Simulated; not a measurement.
**Structures of FeCo3: which is lowest?**

Plane-wave DFT with scalar-relativistic PAW potentials, cutoff 500 eV, Γ-centred meshes chosen by cell and gap, Gaussian smearing with energies taken to zero width. Every cell was relaxed (cell and atoms) in a run of its own, within the symmetry of its start. Functional: r2SCAN.

Relaxed structures (starts from databases or built by putting these elements on another compound's sites):
A. Fm-3m, 4 atoms in the computed cell, a = 5.633 Å; sites (symmetry × multiplicity) Fe m-3m × 4, Co -43m × 8 + m-3m × 4; start: built
B. Pm-3m, 4 atoms in the computed cell, a = 3.537 Å; sites (symmetry × multiplicity) Fe m-3m × 1, Co 4/mm.m × 3; start: database
C. P4/mmm, 4 atoms in the computed cell, a = 2.473 Å, c = 7.250 Å; sites (symmetry × multiplicity) Fe 4/mmm × 1, Co 4/mmm × 1 + 4mm × 2; start: database

Q: Rank them by energy. Could pressure change the order?

A:
| structure | group | E − E(lowest) (meV/atom) | V (Å³/atom) | gap on mesh (eV) |
| --- | --- | --- | --- | --- |
| A | Fm-3m | 0.0 | 11.17 | 0.00 |
| B | Pm-3m | 68 | 11.06 | 0.00 |
| C | P4/mmm | 81 | 11.08 | 0.00 |

A is lowest, 68 meV/atom under B. The two lowest differ in volume by under 3 %, too little for a first-order estimate of what pressure does to that pair (other pairs aren't weighed here); with rigid cells even 3 % in favour of the higher one would need about 32 GPa. Other structures may lie lower than all of these, and vibrations aren't counted.

The state reached may not be the lowest one. Only parallel moments were tried here. Magnetic cells started from one order each; another order can shift an energy by tens of meV per atom.

Of two of the runs behind this (r2SCAN cell relaxation; inputs of 4 atoms), the shorter took 4.3 min of wall time and the longer 4.6 min, on one thread of Arm Neoverse V1 or Intel Xeon Platinum 8259CL (Skylake/Cascade Lake). Launch command of the longer: `dft run input.yaml --threads 1 --pin off --max-ram 2560MiB --backend cpu --events-out ev --progress --plain --runs-dir out`. The hosts were shared, and the program was a development build.
